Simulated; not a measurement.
# KBr with oxygen replacing Br: which input changes reach the field gradients?

Cell: a supercell of KBr (CsCl type, Pm-3m) built from a Materials Project structure (computed, not necessarily an observed phase), with all atoms left at the host's positions.

```cif
data_K16Br15O
_symmetry_space_group_name_H-M 'Fm-3m'
_symmetry_Int_Tables_number 225
_cell_length_a 16.1740
_cell_length_b 16.1740
_cell_length_c 16.1740
_cell_angle_alpha 90.000
_cell_angle_beta 90.000
_cell_angle_gamma 90.000
loop_
_atom_site_label
_atom_site_type_symbol
_atom_site_symmetry_multiplicity
_atom_site_Wyckoff_symbol
_atom_site_fract_x
_atom_site_fract_y
_atom_site_fract_z
K1 K 32 f 0.3750 0.8750 0.8750
K6 K 32 f 0.6250 0.1250 0.3750
O O 4 b 0.5000 0.0000 0.0000
Br18 Br 24 d 0.5000 0.2500 0.2500
Br21 Br 8 c 0.7500 0.2500 0.2500
Br24 Br 24 e 0.7500 0.5000 0.5000
Br28 Br 4 a 0.0000 0.5000 0.5000
```

One atom of each set is listed; the run and its k-mesh use a cell of 32 atoms with edges of 11.44, 11.44, 11.44 Å.

Reference run. Computed with an electronic-structure code: DFT, PBE, plane waves and PAW, scalar-relativistic, 420 eV cutoff, Γ-centred 2×2×2 k-points, Fermi–Dirac smearing 0.01 eV, cell charge -1.

It gives V_zz (10²¹ V/m²) Br24 -2.05 (η 0.00), K1 -0.75 (η 0.00), among others. Each of these runs changes the input as listed (caps on SCF iterations aside):

A. hamiltonian.xc: pbe → lda
B. scf.initial_density.chi_scale: not typed → 0.3; basis.ecutwfc: not typed → 40.4 Ry

Problem. Which of these changes matter for the gradients?

Solution. 

| run | Br24 V_zz (η) | K1 V_zz (η) | largest change of a gradient tensor, all atoms | note |
| --- | --- | --- | --- | --- |
| A | -2.11 (0.00) | -0.77 (0.00) | 0.06 | converged |
| B | -2.05 (0.00) | -0.75 (0.00) | 0.00 | converged |

Run A moves them most, on Br24 (V_zz from -2.05 to -2.11).

On the reference run: The defect repeats with the cell of 32 atoms, so it feels its images: sites between two images don't show the values beside a lone defect, and zeros or small values of η there can come from the images' arrangement. A uniform background compensates the cell's charge. With a gap of 0.3 eV on this mesh, small gradients can still move by 0.1 × 10²¹ V/m² or more as the k-mesh gets denser. The neighbours have not yet relaxed around the defect (largest force 0.57 eV/Å), so a real crystal will differ.

Run times: 3 timed runs behind this (inputs of 32 atoms) needed 41 to 96 s of wall time each, on one thread of Intel Xeon Platinum 8488C (Sapphire Rapids). Launch command: `dft run input.yaml --threads 1 --pin off --max-ram 3072MiB --backend cpu --events-out ev --progress --plain --runs-dir out`. The machines were shared, so the times are rough. The program was a development build.
